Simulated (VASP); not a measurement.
**HCl: single point with PBE**

HCl:

```
CELL_PARAMETERS angstrom
0.00000 3.40819 3.40834
1.53041 0.00000 3.40834
1.53041 3.40819 0.00000
ATOMIC_POSITIONS crystal
H 0.00000 0.00000 0.00000
Cl 0.50000 0.50000 0.50000
```

```json
{
  "Program": "VASP 6.6.1",
  "Task": "single point",
  "Functional": "PBE",
  "Potentials or basis": "VASP PAW PBE potentials, release 64 (H, Cl)",
  "Cutoff": "520 eV",
  "k mesh": "6 × 6 × 6",
  "Occupations": "methfessel-paxton, width 0.05 eV",
  "Spin": "no spin polarisation"
}
```

The pressure is 1.6 GPa. The band gap on the k mesh is 2.56 eV, indirect (least direct gap 2.90 eV).

Stress tensor (GPa, compression positive):
```
1.78 0.00 0.00
0.00 1.49 0.00
0.00 0.00 1.49
```

Levels at points of the mesh, in eV from the valence-band top:
```
           k point  band 2  band 3  band 4  band 5  band 6  band 7
(0.00, 0.00, 0.00)   -0.41   -0.26   -0.26    3.06    7.17   11.09
(0.50, 0.00, 0.00)   -7.50   -0.33   -0.23    8.51    9.62   13.69
(0.50, 0.50, 0.00)   -2.17   -0.54   -0.08    2.82   10.37   11.62
(0.50, 0.00, 0.50)   -2.17   -0.54   -0.08    2.82   10.37   11.62
(0.00, 0.50, 0.50)   -1.71   -1.71   -0.69    2.56    8.27   15.32
```

It took 8.3 s on 1 thread of Intel(R) Xeon(R) 6975P-C (Granite Rapids) (shared host), peak memory 0.17 GiB.

A k mesh can miss the band edges.
